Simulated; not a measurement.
## CsBrF₆: do energies and stresses tell the same story?

The calculation used an electronic-structure code, DFT LDA, scalar-relativistic, plane waves, PAW.

Plane waves to 420 eV, a k mesh through Γ of 6×6×6 on the computed 8-atom cell and Gaussian smearing (0.02 eV); no spin polarisation.

Relaxed cell: R-3, a = 7.592 Å, b = 7.592 Å, c = 7.698 Å, α = 90.00°, β = 90.00°, γ = 120.00°, 8 atoms in the primitive cell. Whether it is the stable form of this composition wasn't checked.

Energies at zero smearing and pressures from the stress tensor, at volumes with shape and atoms relaxed:
| V (Å³/atom) | E − E(first) (meV/atom) | P (GPa) |
| --- | --- | --- |
| 15.050 | 0.00 | 1.61 |
| 15.530 | -3.34 | 0.67 |
| 16.010 | -4.26 | -0.02 |
| 16.491 | -3.36 | -0.56 |
| 16.971 | -1.08 | -0.97 |

Task: Check P = −dE/dV between neighbouring volumes, and get the bulk modulus from the pressures alone.

Result: With 1 eV/Å³ = 160.2 GPa:
| middle V (Å³/atom) | −ΔE/ΔV (GPa) | mean P (GPa) |
| --- | --- | --- |
| 15.290 | 1.114 | 1.144 |
| 15.770 | 0.306 | 0.327 |
| 16.251 | -0.300 | -0.291 |
| 16.731 | -0.761 | -0.766 |

The two differ by 0.03 GPa at most. The mean of two end pressures misses the average over a step by about ΔV² P″/12, up to 0.03 GPa here; with that taken off 0.02 GPa remains. Around V = 16.010 Å³/atom, the two neighbours give B = −V ΔP/ΔV = 16.010 × 1.24 / 0.961 = 20.6 GPa, against B0 = 20.5 GPa from the Birch–Murnaghan fit of the energies.

Cost: 6 runs of about 5.3 core-minutes in all, on Oxide Virtual Turin-like Processor (Zen 5) (shared hosts).